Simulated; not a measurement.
**How much does the functional matter for the cell of BaAg₂GeS₄?**

The starting cell is an entry of the Crystallography Open Database (1979):

```
Ba Ag Ge S
1.0
    -3.41400    3.41400    4.00850
     3.41400   -3.41400    4.00850
     3.41400    3.41400   -4.00850
Ba Ag Ge S
1 2 1 4
Direct
  0.00000 0.00000 0.00000
  0.75000 0.25000 0.50000
  0.25000 0.75000 0.50000
  0.50000 0.50000 0.00000
  0.53230 0.53230 0.37660
  0.46770 0.84430 0.00000
  0.15570 0.15570 0.62340
  0.84430 0.46770 0.00000
```

Atoms and cell were relaxed at zero pressure with plane-wave PAW DFT (one set of PAW datasets, made under PBE, for all functionals; 420 eV; 6×6×6 Γ-centred mesh, fermi-dirac occupations of width 0.020 eV; no spin polarisation, no spin-orbit coupling, no dispersion correction), keeping the symmetry (I-42m, No. 121).

Question: What cells and energies do LDA, PBEsol, PBE give?

Answer: The relaxed conventional cells:

```tsv
functional	a (Å)	c (Å)	volume (Å³/atom)	formation energy (eV/atom)
LDA	6.651	7.953	21.98	-0.811
PBEsol	6.727	8.050	22.77	-0.798
PBE	6.848	8.277	24.26	-0.788
the entry	6.828	8.017	23.36	–
```

LDA gives the smallest volume and PBE the largest, 10.3 % more, the usual order, since LDA overbinds and PBE's gradient terms loosen the lattice. Against the entry's volume: LDA -5.9 %, PBEsol -2.5 %, PBE +3.8 %; PBEsol comes nearest. The formation energies span 0.02 eV an atom, lowest under LDA.

Caveats: each relaxation keeps the start's symmetry, so a distorted cell may lie lower; computed cells are at 0 K with fixed nuclei, while the entry holds thermal expansion, often some tenths of a per cent in volume and more in soft crystals; formation energies are at zero smearing against the elements' usual phases under the same functional, gases as free molecules, uncorrected.

Cost: 4 timed runs behind this (inputs of 8 atoms) took 31 to 35 s of wall time each, on 2 threads of AMD EPYC 9R45 (Zen 5). Launch command: `dft run input.yaml --threads 2 --pin off --max-ram 5632MiB --backend cpu --events-out ev --progress --plain --runs-dir out`. The hosts were shared, so the times are rough. The program was a development build.
